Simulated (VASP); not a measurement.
# Effective masses for 6 compounds in the zincblende structure

PBE, effective masses by finite differences, VASP 6.6.1. Cutoff, mesh and other numerical settings are chosen for each system.

| System | k mesh | Electron density-of-states mass, one valley | Gap between the edges (eV) |
|---|---|---|---|
| BN | 14 × 14 × 14 | 0.434 | 4.45 |
| AlP | 12 × 12 × 12 | 0.364 | 1.57 |
| InP | 11 × 11 × 11 | 0.056 | 0.71 |
| BAs | 14 × 14 × 14 | 0.370 | 1.18 |
| AlAs | 12 × 12 × 12 | 0.364 | 1.44 |
| GaAs | 12 × 12 × 12 | 0.031 | 0.52 |

Limits: very small steps in k measure the noise of the levels more than their curvature; spin-orbit coupling is left out, which matters most with heavy elements.

## Input for BAs

INCAR.step1:
```
PREC = Accurate
ENCUT = 700
EDIFF = 1E-8
ISMEAR = 0
SIGMA = 0.02
LASPH = T
LREAL = F
ALGO = Normal
NELM = 120
LWAVE = T
LCHARG = F
NBANDS = 11
KPAR = 2
GGA = PE
```

INCAR.step2, as INCAR.step1 but for:
```
+ ISTART = 1
+ LORBIT = 10
```

INCAR.step3, as INCAR.step2 but for:
```
- LWAVE = T
+ LWAVE = F
```

KPOINTS:
```
Automatic mesh
0
Gamma
  14 14 14
  0 0 0
```

KPOINTS_OPT.step1:
```
path GXWKGLUWLK,UX
16
line-mode
reciprocal
 0.0000000000  0.0000000000  0.0000000000  G
 0.5000000000  0.0000000000  0.5000000000  X

 0.5000000000  0.0000000000  0.5000000000  X
 0.5000000000  0.2500000000  0.7500000000  W

 0.5000000000  0.2500000000  0.7500000000  W
 0.3750000000  0.3750000000  0.7500000000  K

 0.3750000000  0.3750000000  0.7500000000  K
[... 10 lines left out ...]

 0.5000000000  0.2500000000  0.7500000000  W
 0.5000000000  0.5000000000  0.5000000000  L

 0.5000000000  0.5000000000  0.5000000000  L
 0.3750000000  0.3750000000  0.7500000000  K

 0.6250000000  0.2500000000  0.6250000000  U
 0.5000000000  0.0000000000  0.5000000000  X
```

KPOINTS_OPT.step2:
```
band edges and their surroundings
46
Reciprocal
  0.0000000000   0.0000000000   0.0000000000 1
 -0.0000000000   0.0114042474   0.0114042474 1
  0.0000000000  -0.0114042474  -0.0114042474 1
  0.0114042474   0.0000000000   0.0114042474 1
 -0.0114042474   0.0000000000  -0.0114042474 1
  0.0114042474   0.0114042474   0.0000000000 1
 -0.0114042474  -0.0114042474   0.0000000000 1
[... 34 lines left out ...]
  0.3771915051  -0.0114042474   0.3885957526 1
  0.4080640207   0.0080640207   0.4161280414 1
  0.3919359793  -0.0080640207   0.3838719586 1
  0.4131684907   0.0131684907   0.4131684907 1
  0.3868315093  -0.0131684907   0.3868315093 1
```

KPOINTS_OPT.step3:
```
band edges and their surroundings
46
Reciprocal
  0.0000000000   0.0000000000   0.0000000000 1
 -0.0000000000   0.0030411327   0.0030411327 1
  0.0000000000  -0.0030411327  -0.0030411327 1
  0.0030411327   0.0000000000   0.0030411327 1
 -0.0030411327   0.0000000000  -0.0030411327 1
  0.0030411327   0.0030411327   0.0000000000 1
 -0.0030411327  -0.0030411327   0.0000000000 1
[... 34 lines left out ...]
  0.3929058731  -0.0030411325   0.3959470057 1
  0.4011385439   0.0021504057   0.4032889494 1
  0.3968377329  -0.0021504054   0.3946873273 1
  0.4024997359   0.0035115977   0.4024997359 1
  0.3954765409  -0.0035115974   0.3954765409 1
```

POSCAR:
```
BAs
1.0
    0.0000000000      2.3885000000      2.3885000000
    2.3885000000      0.0000000000      2.3885000000
    2.3885000000      2.3885000000      0.0000000000
As B
1 1
Direct
    0.7500000000      0.7500000000      0.7500000000
    0.0000000000      0.0000000000      0.0000000000
```

Commands (each step's output is kept before the next begins):
```
cat potpaw_PBE.64/As/POTCAR potpaw_PBE.64/B/POTCAR > POTCAR
cp INCAR.step1 INCAR
cp KPOINTS_OPT.step1 KPOINTS_OPT
mpirun -np 2 vasp_std > vasp.out
cp INCAR.step2 INCAR
cp KPOINTS_OPT.step2 KPOINTS_OPT
mpirun -np 2 vasp_std > vasp.out
cp INCAR.step3 INCAR
cp KPOINTS_OPT.step3 KPOINTS_OPT
mpirun -np 2 vasp_std > vasp.out
```

Run times: 6 timed runs behind this (inputs of 2 atoms) took 18 s to 3.8 min of wall time each (median 1.8 min), on 2 MPI ranks of various Intel Xeon processors. The hosts were shared, so the times are rough.
